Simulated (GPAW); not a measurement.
A run of GPAW 26.7.0 is set up as follows.

The input run.py:

```python
from ase import Atoms
from ase.dft.bandgap import bandgap
from ase.io import write
from ase.units import GPa
from gpaw import GPAW, PW

atoms = Atoms(['Te', 'Te', 'Pd', 'Pd'],
              cell=[[4.1521, 0.0, 0.0],
                    [-2.07605, 3.5958240791, 0.0],
                    [0.0, 0.0, 5.6719]],
              scaled_positions=[[0.6666666667, 0.3333333333, 0.75],
                                [0.3333333333, 0.6666666667, 0.25],
                                [0.0, 0.0, 0.5],
                                [0.0, 0.0, 0.0]],
              pbc=True)

calc = GPAW(mode=PW(500),
            xc='PBE',
            kpts={'size': (6, 6, 4), 'gamma': True},
            occupations={'name': 'fermi-dirac', 'width': 0.05},
            nbands=39,
            maxiter=120,
            txt='gpaw.txt')
atoms.calc = calc
energy = atoms.get_potential_energy()
forces = atoms.get_forces()
stress = atoms.get_stress()
calc.write('gs.gpw')
write('result.traj', atoms)
print(f'Energy: {energy:.6f} eV')
print('Forces (eV/A):')
print(forces.round(4))
print('Stress (GPa):', (stress / GPa).round(3))
print('Fermi level:', round(calc.get_fermi_level(), 4), 'eV')
print(f'Gap: {bandgap(calc)[0]:.4f} eV, direct: {bandgap(calc, direct=True)[0]:.4f} eV')
```

Potentials or basis: GPAW PAW data sets (gpaw-data 1.2.1), pw.

Launch:

```bash
$ OMP_NUM_THREADS=1 python run.py
```

Problem. Predict the band gap on the k mesh.

Solution. None (metal or under the smearing width).

Problem. What does it give for the pressure?

Solution. 3.9 GPa.

Stress tensor (GPa, compression positive):
```
4.01 0.00 0.00
0.00 4.01 0.00
0.00 0.00 3.63
```

Caveat: the cutoff is short for stress and forces, so pressures can be off by a GPa or more. Spin-orbit coupling is left out, which matters for the levels of Te.

Time and hardware: a run of the PBE single point behind this (4 atoms in its input) took 41 s on one thread of Arm Neoverse V2. The host was shared with other jobs, which can slow a run.
